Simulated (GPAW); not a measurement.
# LaSb (Fm-3m) in GPAW: single point with PBE

Aim: the single point of LaSb with PBE.

Program: GPAW 26.7.0. These are calculated values, not measurements. Logs are shortened: lines on timing, memory, paths and dates and some standing lists are left out, and cuts for length are marked. The log counts tension as positive stress, the text compression.

## Step 1: The cell of the first run

Symmetry: Fm-3m, No. 225, cubic system. The conventional cell has a = 6.490 Å, b = 6.490 Å, c = 6.490 Å, α = 90.00°, β = 90.00°, γ = 90.00°. Around La (site symmetry m-3m) lie 6 Sb at 3.25 Å. Sb (site symmetry m-3m) has 6 La at 3.25 Å as nearest neighbours.

## Step 2: Single point, PBE (the cell as VASP's run set it)

Input file run.py:

```python
from ase import Atoms
from ase.dft.bandgap import bandgap
from ase.io import write
from ase.units import GPa
from gpaw import GPAW, PW

atoms = Atoms(['La', 'Sb'],
              cell=[[4.58912301, 0.0, 0.0],
                    [2.294561505, 3.9742971078, 0.0],
                    [2.294561505, 1.3247657026, 3.7470032471]],
              scaled_positions=[[0.0, 0.0, 0.0],
                                [0.5, 0.5, 0.5]],
              pbc=True)

calc = GPAW(mode=PW(800),
            xc='PBE',
            kpts={'size': (7, 7, 7), 'gamma': True},
            occupations={'name': 'methfessel-paxton', 'order': 0, 'width': 0.05},
            nbands=27,
            convergence={'density': 1e-05, 'energy': 1e-05},
            maxiter=150,
            txt='gpaw.txt')
atoms.calc = calc
energy = atoms.get_potential_energy()
forces = atoms.get_forces()
stress = atoms.get_stress()
calc.write('gs.gpw')
write('result.traj', atoms)
print(f'Energy: {energy:.6f} eV')
print('Forces (eV/A):')
print(forces.round(4))
print('Stress (GPa):', (stress / GPa).round(3))
print('Fermi level:', round(calc.get_fermi_level(), 4), 'eV')
print(f'Gap: {bandgap(calc)[0]:.4f} eV, direct: {bandgap(calc, direct=True)[0]:.4f} eV')
```

Potentials or basis: GPAW PAW data sets (gpaw-data 1.2.1), pw.

Started as:

```
$ OMP_NUM_THREADS=1 python run.py
```

gpaw.txt:

```text
__  _  _
 | _ |_)|_||  |
 |__||  | ||/\| - 26.7.0

Input parameters:
  mode=PW(ecut=800.0),
  convergence={'density': 1e-05, 'energy': 1e-05},
  kpts=MonkhorstPack(size=(7, 7, 7), gamma=True),
  maxiter=150,
  nbands=27,
  occupations=Occupations(name='methfessel-paxton', order=0, width=0.05),
  xc=XC(name='PBE')

Diagonalizing LCAO Hamiltonian
Converting LCAO to pw mode

                    Sb

       La

Atoms  # Å, Bohr magnetons
|   | symbol |        x |        y |        z |    initial magnetic moments |
|---|--------|----------|----------|----------|-----------------------------|
| 0 |     La | 0.000000 | 0.000000 | 0.000000 | ( 0.0000,  0.0000,  0.0000) |
| 1 |     Sb | 4.589123 | 2.649531 | 1.873502 | ( 0.0000,  0.0000,  0.0000) |

Unit cell  # Å
| periodic |        x |        y |        z |  lengths |    angles |
|----------|----------|----------|----------|----------|-----------|
|      yes | 4.589123 | 0.000000 | 0.000000 | 4.589123 | 60.000000 |
|      yes | 2.294562 | 3.974297 | 0.000000 | 4.589123 | 60.000000 |
|      yes | 2.294562 | 1.324766 | 3.747003 | 4.589123 | 60.000000 |

Number of symmetries: 48
Symmetry operations  # r_c * U_cc + t_c -> r_c
|    | kind |            matrix            |
|----|------|------------------------------|
|  0 |  σ   |  1, 0, 0,  1, 0,-1,  1,-1, 0 |
|  1 |  C2  |  1, 0, 0,  1,-1, 0,  1, 0,-1 |
|  2 |  E   |  1, 0, 0,  0, 1, 0,  0, 0, 1 |
|  3 |  σ   |  1, 0, 0,  0, 0, 1,  0, 1, 0 |
|  4 |  C4  |  1, 0,-1,  1, 0, 0,  1,-1, 0 |
|  5 |  S6  |  1, 0,-1,  1,-1, 0,  1, 0, 0 |
|  6 |  σ   |  1, 0,-1,  0, 1,-1,  0, 0,-1 |
|  7 |  C3  |  1, 0,-1,  0, 0,-1,  0, 1,-1 |
|  8 |  S6  |  1,-1, 0,  1, 0, 0,  1, 0,-1 |
|  9 |  C4  |  1,-1, 0,  1, 0,-1,  1, 0, 0 |
| 10 |  C3  |  1,-1, 0,  0,-1, 1,  0,-1, 0 |
| 11 |  σ   |  1,-1, 0,  0,-1, 0,  0,-1, 1 |
| 12 |  σ   |  0, 1, 0,  1, 0, 0,  0, 0, 1 |
| 13 |  C4  |  0, 1, 0,  0, 1,-1, -1, 1, 0 |
| 14 |  C3  |  0, 1, 0,  0, 0, 1,  1, 0, 0 |
| 15 |  S6  |  0, 1, 0, -1, 1, 0,  0, 1,-1 |
| 16 |  C2  |  0, 1,-1,  1, 0,-1,  0, 0,-1 |
| 17 |  σ   |  0, 1,-1,  0, 1, 0, -1, 1, 0 |
| 18 |  S4  |  0, 1,-1,  0, 0,-1,  1, 0,-1 |
| 19 |  C4  |  0, 1,-1, -1, 1, 0,  0, 1, 0 |
| 20 |  C3  |  0, 0, 1,  1, 0, 0,  0, 1, 0 |
| 21 |  σ   |  0, 0, 1,  0, 1, 0,  1, 0, 0 |
| 22 |  S6  |  0, 0, 1,  0,-1, 1, -1, 0, 1 |
| 23 |  C4  |  0, 0, 1, -1, 0, 1,  0,-1, 1 |
| 24 |  S4  |  0, 0,-1,  1, 0,-1,  0, 1,-1 |
| 25 |  C3  |  0, 0,-1,  0, 1,-1,  1, 0,-1 |
| 26 |  C2  |  0, 0,-1,  0,-1, 0, -1, 0, 0 |
| 27 |  S6  |  0, 0,-1, -1, 0, 0,  0,-1, 0 |
| 28 |  S4  |  0,-1, 1,  1,-1, 0,  0,-1, 0 |
| 29 |  C4  |  0,-1, 1,  0, 0, 1, -1, 0, 1 |
| 30 |  C2  |  0,-1, 1,  0,-1, 0,  1,-1, 0 |
| 31 |  σ   |  0,-1, 1, -1, 0, 1,  0, 0, 1 |
| 32 |  C3  |  0,-1, 0,  1,-1, 0,  0,-1, 1 |
| 33 |  S6  |  0,-1, 0,  0, 0,-1, -1, 0, 0 |
| 34 |  S4  |  0,-1, 0,  0,-1, 1,  1,-1, 0 |
| 35 |  C2  |  0,-1, 0, -1, 0, 0,  0, 0,-1 |
| 36 |  C2  | -1, 1, 0,  0, 1, 0,  0, 1,-1 |
| 37 |  S6  | -1, 1, 0,  0, 1,-1,  0, 1, 0 |
| 38 |  S4  | -1, 1, 0, -1, 0, 1, -1, 0, 0 |
| 39 |  C3  | -1, 1, 0, -1, 0, 0, -1, 0, 1 |
| 40 |  S6  | -1, 0, 1,  0, 0, 1,  0,-1, 1 |
| 41 |  C2  | -1, 0, 1,  0,-1, 1,  0, 0, 1 |
| 42 |  C3  | -1, 0, 1, -1, 1, 0, -1, 0, 0 |
| 43 |  S4  | -1, 0, 1, -1, 0, 0, -1, 1, 0 |
| 44 |  C2  | -1, 0, 0,  0, 0,-1,  0,-1, 0 |
| 45 |  i   | -1, 0, 0,  0,-1, 0,  0, 0,-1 |
| 46 |  σ   | -1, 0, 0, -1, 1, 0, -1, 0, 1 |
| 47 |  C2  | -1, 0, 0, -1, 0, 1, -1, 1, 0 |

[... 69 lines left out ...]
    |    d |        |      24.122 |    1.164 |
    |    f |        |      22.872 |    1.164 |

    Using partial waves for La as LCAO basis

  Sb:
    name:    Antimony
    Z:       51.0
    valence: 15
    core:    36
    charge:  0.0  # [|e|]
    compensation charges:
      type: gauss
      rc: 0.36  # [Å]
      lmax: 2
    cutoffs:
      filter: 2.23  # [Å]
      core: 2.23  # [Å]
    projectors
    | kind |    occ | energy [eV] | rcut [Å] |
    |------|--------|-------------|----------|
    |   5s |  2.000 |     -12.815 |    1.154 |
    |   5p |  3.000 |      -4.830 |    1.233 |
    |   4d | 10.000 |     -33.514 |    1.196 |
    |    s |        |      14.396 |    1.154 |
    |    p |        |      22.381 |    1.233 |
    |    d |        |      -6.303 |    1.196 |

    Using partial waves for Sb as LCAO basis

Reference energy: -407394.680969  # eV

eigensolver:
  PPCG
  Converge bands: occupied
  niter=2

density mixing:
  MSR1-Mixer
  Pratt-step length: 0.05
  Maximum mixing coefficient: 0.75
  Old densities: 10
  SVD Regularization: 0.005
  Good broyden scale: 1.0
  Trust region scale: 1.0
  Backstep threshold: 4.0
  History deletion threshold: 6.0
  Fourier metric: weight=20.0, sigma=0.015

occupation numbers:
  Methfessel-Paxton:
    width: 0.0500  # eV
    order: 0

poisson solver:
  ecut: 6400.0  # eV

xc functional:
  name: PBE with 2 nearest neighbor stencil

convergence criteria:
- Maximum integral of absolute [dens]ity change: 1e-05 electrons / valence electron
- Maximum [total energy] change in last 3 cyles: 1e-05 eV / valence electron
- Maximum integral of absolute [eigenst]ate change: 4e-08 eV^2 / valence electron
maximum number of iterations: 150

SCF iterations
|iter     | |      energy | eigst |  dens |
|---------|-|-------------|-------|-------|
|iter:   1| |  -11.811383 | +0.14 |       |
|iter:   2| |  -11.780403 | -2.55 | -1.31 |
|iter:   3| |  -11.686931 | -2.22 | -1.35 |
|iter:   4| |  -11.692754 | -3.25 | -1.96 |
|iter:   5| |  -11.694226 | -3.59 | -2.30 |
|iter:   6| |  -11.694311 | -4.90 | -3.00 |
|iter:   7| |  -11.694310c| -6.06 | -3.84 |
|iter:   8| |  -11.694310c| -7.17 | -4.45 |
|iter:   9| |  -11.694310c| -8.07c| -4.83 |
|iter:  10| |  -11.694310c| -8.93c| -5.94c|

Converged in 10 steps
Energy contributions relative to reference atoms: (reference = -407394.680969)

Energy contributions:
  Kinetic:          12.086248
  Coulomb:         -10.912525
  Zero:             -0.253554
  External:          0.000000
  Xc:              -12.614079
  Entropy:          -0.000800
  Spinorbit:         0.000000
  ----------------------------
  Free energy:     -11.694710
  Extrapolated:    -11.694310

dipole moment: (-58.733271, -33.909670, -23.977758)  # |e|*Ang

Fermi level: 7.449
Eigenvalues  # (at kpt = [0.000, 0.000, 0.000])
| band index |      eig [eV] | occ [0-2] |
|------------|---------------|-----------|
|          0 |       -24.983 |     2.000 |
|        ... |               |           |
|          2 |       -20.110 |     2.000 |
|          3 |       -20.089 |     2.000 |
|          4 |       -20.089 |     2.000 |
|          5 |       -20.089 |     2.000 |
|          6 |        -8.596 |     2.000 |
|          7 |        -8.596 |     2.000 |
[... 8 lines left out ...]
|         16 |         9.529 |     0.000 |
|         17 |         9.529 |     0.000 |
|        ... |               |           |
|         26 |        14.603 |     0.000 |

No gap
No difference between direct/indirect transitions

Forces  # eV/Ang
|        x |        y |       z |
|----------|----------|---------|
| -0.00000 |  0.00000 | 0.00000 |  # La   0
|  0.00000 | -0.00000 | 0.00000 |  # Sb   1

Stress tensor  # eV/Ang^3
|         x |         y |         z |
|-----------|-----------|-----------|
| -0.009028 | -0.000000 |  0.000000 |
| -0.000000 | -0.009028 | -0.000000 |
|  0.000000 | -0.000000 | -0.009028 |

# Writing to gs.gpw (mode='')
```

stdout:

```text
Energy: -11.694310 eV
Forces (eV/A):
[[-0.  0.  0.]
 [ 0. -0.  0.]]
Stress (GPa): [-1.446 -1.446 -1.446 -0.     0.    -0.   ]
Fermi level: 7.4485 eV
Gap: 0.0000 eV, direct: 0.0000 eV
```

It took 33 s on 1 thread of Arm Neoverse V2, shared host; peak memory 0.24 GiB.

Results:

```
Free energy            : -11.6947 eV
Pressure               : 1.4 GPa
Band gap on the k mesh : none (metal or under the smearing width)
```

Caveat: one-centre terms of the f shell are cut off. Spin-orbit coupling is left out, which matters for the levels of La, Sb.
